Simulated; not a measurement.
Working through the spin response to a magnetic field of Pd3Au, space group Pm-3m

Computed with the DFT code, driven from Python.

Contents of `pd3au.extxyz`:
```text
4
Lattice="3.96767809 0.0 0.0 0.0 3.96767809 0.0 0.0 0.0 3.96767809" Properties=species:S:1:pos:R:3 pbc="T T T"
Pd    1.98383905    1.98383905    0.00000000
Pd    1.98383905    0.00000000    1.98383905
Pd    0.00000000    1.98383905    1.98383905
Au    0.00000000    0.00000000    0.00000000
```

The cells in order, each with its output:

In [1]:
```python
import dft as az
import numpy as np
```

In [2]:
```python
system = az.Crystal.from_extxyz("pd3au.extxyz")
```

In [3]:
```python
job = (
    system.calculation()
    .functional("pbe")
    .basis(31 * az.Ry)
    .kpoints(spacing=0.29)
    .occupations("Fermi-Dirac", width=0.1)
    .scf(tolerance=1e-07)
    .spin("collinear")
)
# the field acts on the spins alone; such large fields lift the response over the noise
rows = []
for tesla in [0, 100, 200, 400]:
    summary = (job.magnetic_field(tesla) if tesla else job).run(threads=1, backend="cpu").report
    rows.append((tesla, summary["magnetization_mub"], summary["free_energy_ev"], summary["components"].get("e_zeeman", 0.0)))
for row in rows:
    print("; ".join(f"{name} = {round(v, 4) if isinstance(v, float) else v}" for name, v in zip(["B (T)", "moment muB", "F eV", "Zeeman term eV"], row)))
slope = np.polyfit([row[0] for row in rows], [row[1] for row in rows], 1)[0]
print(f"dM/dB = {1000 * slope:.4f} muB per 1000 T per cell")
```
```text
RunWarning: this spin-polarised run has no starting moment large enough to seed its density, so its SCF can try parallel moments of its own, which can die out, and starts no order whose moments cancel. Behind that start scf.lower_state_search: light tries no other order and makes no probe for moments, and off searches [...]
B (T) = 0; moment muB = 0.0; F eV = -34068.1799; Zeeman term eV = 0.0
B (T) = 100; moment muB = 0.0624; F eV = -34068.1801; Zeeman term eV = -0.0004
B (T) = 200; moment muB = 0.1236; F eV = -34068.1806; Zeeman term eV = -0.0014
B (T) = 400; moment muB = 0.2385; F eV = -34068.1827; Zeeman term eV = -0.0055
dM/dB = 0.5952 muB per 1000 T per cell
```

Total energies depend on the potentials; only differences at equal settings carry meaning. A total without «per atom» is that of the cell as typed. For a metal this k-point mesh is coarse: on a finer one energies can move by several to tens of meV an atom and pressures by half a GPa or more, differences at one mesh by less. Spin-orbit coupling, which matters for elements this heavy, is left out. This cell is a computed structure, which may not be the phase found in nature. Warnings are shown shortened and without file and line. Orbital magnetism is left out. The response of a metal hangs strongly on mesh and smearing, and a straight-line fit holds only where the moment is linear in the field. Hardware and time: 35 s on 1 thread of Arm Neoverse V1, on a shared host, peak memory 0.44 GiB.

(Lines on the test bed's own set-up are left out of the output.)
